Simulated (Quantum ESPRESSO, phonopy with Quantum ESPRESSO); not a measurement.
# BAs (F-43m): a volume series of phonon spectra, part 8 of 9

Aim: how the vibrations of BAs shift with volume, and the expansion that follows.

Measurements to reproduce:
- volume expansion coefficient 11.55 1e-6/K near room temperature (given in “Basic Physical Properties of Cubic Boron Arsenide (three times its linear coefficient)”, 2019, arxiv:1911.11281)
- volume expansion coefficient 10.8 1e-6/K near room temperature (given in “Thermal expansion coefficients of high thermal conducting BAs and BP materials (three times its linear coefficient)”, 2019, arxiv:1906.04101)

Quantum ESPRESSO 7.5; DFT LDA, scalar-relativistic, plane waves, GBRV ultrasoft pseudopotentials.

So far. Step 21 (Self-consistent run, V/V0 0.97): The run ends at a pressure of 4.77 GPa. Step 22 (Born charges and dielectric tensor): The Born charges sum to zero within 0.0041 e; the rest is removed before use. Acoustic frequencies in this log differ from zero by the error of the sum rule, which ph.x does not impose.

### 23. A displaced supercell

One atom (for the harmonic constants) or a pair of atoms (for the cubic ones) is moved by a few hundredths of an ångström; the forces on all atoms give a column of force constants. The threshold is tight because the forces are small.

System of this step: BAs. The cell holds 54 atoms: 27 B and 27 As. Cell: a = 9.970 Å, b = 9.970 Å, c = 9.970 Å, α = 60.0°, β = 60.0°, γ = 60.0°. It derives from BAs, repeated 3×3×3.

The input, disp-00001.in:

```
&CONTROL
  calculation = 'scf'
  prefix      = 'x'
  outdir      = './tmp'
  pseudo_dir  = './pseudo'
  tprnfor     = .true.
  disk_io     = 'none'
/
&SYSTEM
  ibrav       = 0
  nat         = 54
  ntyp        = 2
  ecutwfc     = 40.0
  ecutrho     = 240.0
  occupations = 'fixed'
  nbnd        = 110
/
&ELECTRONS
  conv_thr         = 1.0d-11
  mixing_beta      = 0.7
  electron_maxstep = 100
/
ATOMIC_SPECIES
 B      10.8100  B.upf
 As     74.9216  As.upf
CELL_PARAMETERS angstrom
     0.000000000    7.050179497    7.050179497
     7.050179497    0.000000000    7.050179497
     7.050179497    7.050179497    0.000000000
ATOMIC_POSITIONS crystal
 B      0.002005926   0.000000000   0.000000000
 B      0.333333333   0.000000000   0.000000000
 B      0.666666667   0.000000000   0.000000000
 B      0.000000000   0.333333333   0.000000000
 B      0.333333333   0.333333333   0.000000000
 B      0.666666667   0.333333333   0.000000000
 B      0.000000000   0.666666667   0.000000000
 B      0.333333333   0.666666667   0.000000000
 B      0.666666667   0.666666667   0.000000000
 B      0.000000000   0.000000000   0.333333333
 B      0.333333333   0.000000000   0.333333333
 B      0.666666667   0.000000000   0.333333333
 B      0.000000000   0.333333333   0.333333333
 B      0.333333333   0.333333333   0.333333333
 B      0.666666667   0.333333333   0.333333333
 B      0.000000000   0.666666667   0.333333333
 B      0.333333333   0.666666667   0.333333333
 B      0.666666667   0.666666667   0.333333333
 B      0.000000000   0.000000000   0.666666667
 B      0.333333333   0.000000000   0.666666667
 B      0.666666667   0.000000000   0.666666667
 B      0.000000000   0.333333333   0.666666667
 B      0.333333333   0.333333333   0.666666667
 B      0.666666667   0.333333333   0.666666667
 B      0.000000000   0.666666667   0.666666667
 B      0.333333333   0.666666667   0.666666667
 B      0.666666667   0.666666667   0.666666667
 As     0.083333333   0.083333333   0.083333333
 As     0.416666667   0.083333333   0.083333333
 As     0.750000000   0.083333333   0.083333333
 As     0.083333333   0.416666667   0.083333333
 As     0.416666667   0.416666667   0.083333333
 As     0.750000000   0.416666667   0.083333333
 As     0.083333333   0.750000000   0.083333333
 As     0.416666667   0.750000000   0.083333333
 As     0.750000000   0.750000000   0.083333333
 As     0.083333333   0.083333333   0.416666667
 As     0.416666667   0.083333333   0.416666667
 As     0.750000000   0.083333333   0.416666667
 As     0.083333333   0.416666667   0.416666667
 As     0.416666667   0.416666667   0.416666667
 As     0.750000000   0.416666667   0.416666667
 As     0.083333333   0.750000000   0.416666667
 As     0.416666667   0.750000000   0.416666667
 As     0.750000000   0.750000000   0.416666667
 As     0.083333333   0.083333333   0.750000000
 As     0.416666667   0.083333333   0.750000000
 As     0.750000000   0.083333333   0.750000000
 As     0.083333333   0.416666667   0.750000000
 As     0.416666667   0.416666667   0.750000000
 As     0.750000000   0.416666667   0.750000000
 As     0.083333333   0.750000000   0.750000000
 As     0.416666667   0.750000000   0.750000000
 As     0.750000000   0.750000000   0.750000000
K_POINTS automatic
 3 3 3 0 0 0
```

The run is started by

```bash
OMP_NUM_THREADS=1 mpirun -n 4 pw.x -nk 4 -in disp-00001.in > disp-00001.out
```

Log:

```text
[banner, memory and clock lines left out]
Program PWSCF v.7.5

     Message from routine setup:
     using ibrav=0 with symmetry is DISCOURAGED, use correct ibrav instead

     G-vector sticks info

     bravais-lattice index     =            0
     lattice parameter (alat)  =      18.8414  a.u.
     unit-cell volume          =    4729.6295 (a.u.)^3
     number of atoms/cell      =           54
     number of atomic types    =            2
     number of electrons       =       216.00
[...]
atom    1 type  1   force =    -0.00039541   -0.01023675   -0.01023675
     atom    2 type  1   force =     0.00024304    0.00034637    0.00034637
     atom    3 type  1   force =    -0.00023961    0.00033031    0.00033031
[...]
atom   53 type  2   force =     0.00008733   -0.00001633   -0.00001633
     atom   54 type  2   force =     0.00000004   -0.00002426   -0.00002426

     Total force =     0.017178     Total SCF correction =     0.000005
     Message from routine punch:
     Nothing written, as per user request (disk_io='none')
[key lines of the parts left out:]
!    total energy              =   -1247.16639225 Ry
convergence has been achieved in  16 iterations
```

The job ended after 11 min (4 MPI ranks of Arm Neoverse V2, shared host; 42 min of CPU time).

### 24. Lattice dynamics at this volume, V/V0 0.97

This step: DFT LDA, scalar-relativistic, plane waves, GBRV ultrasoft pseudopotentials (phonopy with Quantum ESPRESSO 4.10.0 / 7.5).

Run time: 11 min. Hardware: 8 threads.

Phonopy, LO-TO term from ph.x's tensors. Phonon branches along the path, in cm⁻¹:

```
    point  branch 1  branch 2  branch 3  branch 4  branch 5  branch 6
        Γ         0         0         0       724       724       730
  halfway       150       150       240       696       696       749
        X       189       189       329       658       658       762
  halfway       189       210       321       658       661       759
        U       186       248       299       660       670       751
jump to K       186       248       299       660       670       751
  halfway       132       174       244       700       706       737
        Γ         0         0         0       724       724       730
  halfway       110       110       232       712       712       735
        L       137       137       321       700       700       736
  halfway       174       219       302       675       686       742
        W       217       252       283       658       671       747
  halfway       203       214       314       658       664       756
        X       189       189       329       658       658       762
```

The phonon branches as a text plot (rows in cm⁻¹):

```
    747 | ***************************    ************************
    715 |*****                  ******************
    683 |     *****       ******                  ***********
    651 |          *********                           **********
    620 |
    588 |
    556 |
    524 |
    492 |
    461 |
    429 |
    397 |
    365 |
    334 |          *****                         ***          ***
    302 |         *     ***                    **   ****   ***
    270 |       **         *****             **         ***
    238 |     **         ** **  *           *          ******
    207 |             ***     ** **                  ** *********
    175 |    *  **************  *          *        ****        *
    143 |  ** **              *******    **    ******
    111 |    *                   **         ***
     79 | ***                      ***  ****
     48 | *                          *  *
     16 |*                            **
         Γ           X  U|K            Γ         L        W     X
```

No mode is imaginary beyond numerical noise along the path. The highest zone-centre mode (no LO–TO term) moved by +3.2 % for a volume change of -3.0 %.

The time given is that of the 2 pw.x runs on displaced cells behind this step.

### 25. Ground state at this cell, V/V0 1.05

A tight ground state at this cell gives the energy of this member; its pressure is the stress at this cutoff, which can carry an offset from the finite basis.

This step: DFT LDA, scalar-relativistic, plane waves, GBRV ultrasoft pseudopotentials (Quantum ESPRESSO 7.5).

System of this step: BAs. The structure is cubic, space group F-43m (No. 216). The conventional cell has a = 4.826 Å, b = 4.826 Å, c = 4.826 Å, α = 90.00°, β = 90.00°, γ = 90.00°. B has 4 As at 2.09 Å nearest. Nearest to As lie 4 B at 2.09 Å. Farther neighbours are not listed.

The input, scf.in:

```
&CONTROL
  calculation = 'scf'
  prefix      = 'x'
  outdir      = './tmp'
  pseudo_dir  = './pseudo'
  tprnfor     = .true.
  tstress     = .true.
/
&SYSTEM
  ibrav       = 0
  nat         = 2
  ntyp        = 2
  ecutwfc     = 40.0
  ecutrho     = 240.0
  occupations = 'fixed'
  nbnd        = 6
/
&ELECTRONS
  conv_thr         = 1.0d-12
  mixing_beta      = 0.7
  electron_maxstep = 100
/
ATOMIC_SPECIES
 B      10.8100  B.upf
 As     74.9216  As.upf
CELL_PARAMETERS angstrom
     0.000000000    2.412967326    2.412967326
     2.412967326    0.000000000    2.412967326
     2.412967326    2.412967326    0.000000000
ATOMIC_POSITIONS crystal
 B      0.000000000   0.000000000   0.000000000
 As     0.250000000   0.250000000   0.250000000
K_POINTS automatic
 12 12 12 0 0 0
```

The run is started by

```bash
OMP_NUM_THREADS=1 mpirun -n 8 pw.x -nk 8 -in scf.in > scf.out
```

Log:

```text
[banner, memory and clock lines left out]
Program PWSCF v.7.5

     Message from routine setup:
     using ibrav=0 with symmetry is DISCOURAGED, use correct ibrav instead

     G-vector sticks info

     bravais-lattice index     =            0
     lattice parameter (alat)  =       6.4486  a.u.
     unit-cell volume          =     189.6186 (a.u.)^3
     number of atoms/cell      =            2
     number of atomic types    =            2
     number of electrons       =         8.00
[...]
atom    2 type  2   force =    -0.00000000    0.00000000   -0.00000000

     Total force =     0.000000     Total SCF correction =     0.000000

     Computing stress (Cartesian axis) and pressure

          total   stress  (Ry/bohr**3)                   (kbar)     P=      -65.05
[...]
0.00000000  -0.00044217   0.00000000            0.00      -65.05        0.00
   0.00000000   0.00000000  -0.00044217            0.00        0.00      -65.05

     XML data file, charge density, pseudopotentials, collected wavefunctions
[key lines of the parts left out:]
!    total energy              =     -46.19027261 Ry
convergence has been achieved in  14 iterations
```

Wall time 1.8 s (8 MPI ranks).

The run ends at a pressure of -6.50 GPa.

### 26. Zone-centre response

In a polar crystal the Born charges and ε∞ give the long-range dipole term that a finite supercell misses. They are those of this k-mesh and were not tested on a denser one; where the gap is small they converge slowly, and the LO modes with them.

The input, ph.in:

```
phonons
&INPUTPH
  prefix = 'x'
  outdir = './tmp'
  fildyn = 'x.dyn'
  tr2_ph = 1.0d-18
  epsil  = .true.
/
0.000000000 0.000000000 0.000000000
```

scf.in is that of step 25.

The run is started by

```bash
OMP_NUM_THREADS=1 mpirun -n 8 ph.x -nk 8 -in ph.in > ph.out
```

Log:

```text
[banner, memory and clock lines left out]
Program PHONON v.7.5

     ./tmp/x.save/

     IMPORTANT: XC functional enforced from input :
     Exchange-correlation= PZ
                           (   1   1   0   0   0   0   0)
     Any further DFT definition will be discarded
     Please, verify this is what you really want

     G-vector sticks info

     Reading collected, re-writing distributed wavefunctions in ./tmp/

     Number and degeneracy of irreps per q-point
       N         xq(1)         xq(2)         xq(3)   N irreps
[...]
freq (    1) =      -0.316030 [THz] =     -10.541627 [cm-1]
     freq (    2) =      -0.316030 [THz] =     -10.541627 [cm-1]
     freq (    3) =      -0.316030 [THz] =     -10.541627 [cm-1]
     freq (    4) =      20.008389 [THz] =     667.408031 [cm-1]
     freq (    5) =      20.008389 [THz] =     667.408031 [cm-1]
     freq (    6) =      20.008389 [THz] =     667.408031 [cm-1]
 **************************************************************************

     Mode symmetry, T_d (-43m)  point group:

     freq (   1-   3) =        -10.5  [cm-1]   --> T_2  G_15 P_4   I+R
     freq (   4-   6) =        667.4  [cm-1]   --> T_2  G_15 P_4   I+R
```

Elapsed: 14 s, on 8 MPI ranks; 1.9 min of CPU time.

ε∞:

```
9.92 0.00 0.00
0.00 9.92 0.00
0.00 0.00 9.92
```

The Born charges sum to zero within 0.0049 e; the rest is removed before use. Acoustic frequencies in this log differ from zero by the error of the sum rule, which ph.x does not impose.

### 27. A displaced supercell

One atom (for the harmonic constants) or a pair of atoms (for the cubic ones) is moved by a few hundredths of an ångström; the forces on all atoms give a column of force constants. The threshold is tight because the forces are small.

System of this step: BAs. The cell holds 54 atoms: 27 B and 27 As. Its edges and angles: a = 10.237 Å, b = 10.237 Å, c = 10.237 Å, α = 60.0°, β = 60.0°, γ = 60.0°. It derives from BAs, repeated 3×3×3.

disp-00001.in, as its differences from that of step 23:

```diff
@@ -26,7 +26,7 @@
 CELL_PARAMETERS angstrom
-     0.000000000    7.050179497    7.050179497
-     7.050179497    0.000000000    7.050179497
-     7.050179497    7.050179497    0.000000000
+     0.000000000    7.238901977    7.238901977
+     7.238901977    0.000000000    7.238901977
+     7.238901977    7.238901977    0.000000000
 ATOMIC_POSITIONS crystal
- B      0.002005926   0.000000000   0.000000000
+ B      0.001953630   0.000000000   0.000000000
  B      0.333333333   0.000000000   0.000000000
```

The run is started by

```bash
OMP_NUM_THREADS=1 mpirun -n 4 pw.x -nk 4 -in disp-00001.in > disp-00001.out
```

Log:

```text
[banner, memory and clock lines left out]
Program PWSCF v.7.5

     Message from routine setup:
     using ibrav=0 with symmetry is DISCOURAGED, use correct ibrav instead

     G-vector sticks info

     bravais-lattice index     =            0
     lattice parameter (alat)  =      19.3458  a.u.
     unit-cell volume          =    5119.7020 (a.u.)^3
     number of atoms/cell      =           54
     number of atomic types    =            2
     number of electrons       =       216.00
[...]
atom    1 type  1   force =    -0.00031233   -0.00843126   -0.00843126
     atom    2 type  1   force =     0.00019891    0.00026793    0.00026793
     atom    3 type  1   force =    -0.00019445    0.00025446    0.00025446
[...]
atom   53 type  2   force =     0.00007389   -0.00000858   -0.00000858
     atom   54 type  2   force =     0.00000006   -0.00002334   -0.00002334

     Total force =     0.014006     Total SCF correction =     0.000003
     Message from routine punch:
     Nothing written, as per user request (disk_io='none')
[key lines of the parts left out:]
!    total energy              =   -1247.13522902 Ry
convergence has been achieved in  17 iterations
```

The job ended after 12 min (4 MPI ranks; 49 min of CPU time).

### 28. Phonons, V/V0 1.05

This step: DFT LDA, scalar-relativistic, plane waves, GBRV ultrasoft pseudopotentials (phonopy with Quantum ESPRESSO 4.10.0 / 7.5).

Wall time 13 min (8 threads); 1.7 h of CPU time.

Phonopy, LO-TO term from ph.x's tensors. The phonon branches at the labelled points (cm⁻¹):

```
    point  branch 1  branch 2  branch 3  branch 4  branch 5  branch 6
        Γ         0         0         0       668       668       670
  halfway       147       147       221       632       632       688
        X       188       188       304       583       583       698
  halfway       187       204       297       584       587       692
        U       185       236       276       589       598       680
jump to K       185       236       276       589       598       680
  halfway       131       165       225       639       645       671
        Γ         0         0         0       668       668       670
  halfway       109       109       212       651       651       673
        L       138       138       293       634       634       670
  halfway       172       208       278       607       621       670
        W       208       245       259       582       607       673
  halfway       198       208       290       582       593       687
        X       188       188       304       583       583       698
```

The phonon branches as a text plot (rows in cm⁻¹):

```
    683 |*******************    *********************************
    654 |*****              *******************
    625 |     ****          *****              **********
    596 |         **********                          ***********
    567 |
    538 |
    509 |
    480 |
    450 |
    421 |
    392 |
    363 |
    334 |
    305 |          ******                        ***          ***
    276 |         *      **                    **   *****  ***
    247 |       **        ******             **         ****
    218 |     **       ***  **  *           *         ** *****
    189 |    *    **********  ** **                  * **    ****
    160 |     ****          *****          *        ***
    131 |  ***                  *****    **  *******
    102 |                        ****      **
     73 | ***                      ***  ***
     44 | *                          *  *
     15 |*                            **
         Γ           X  U|K            Γ         L        W     X
```

No mode is imaginary beyond numerical noise along the path. The highest zone-centre mode (no LO–TO term) moved by -4.9 % for a volume change of +5.0 %.

The time given is that of the 2 pw.x runs on displaced cells behind this step.

[end of part 8 of 9]

[Logs are printed without paths, hosts, clocks, repeated set-up lines and the standing remarks that a program may print on its own settings, such as how far it seeks lower states.]

[Hosts, paths, dates, database ids (printed as entryN), source tags and the programs' standing remarks are cut or masked in the printed files.]

[A step with changed settings may run another functional than the one named; its input shows which.]

[Of the runs on displaced cells, only some may be shown.]
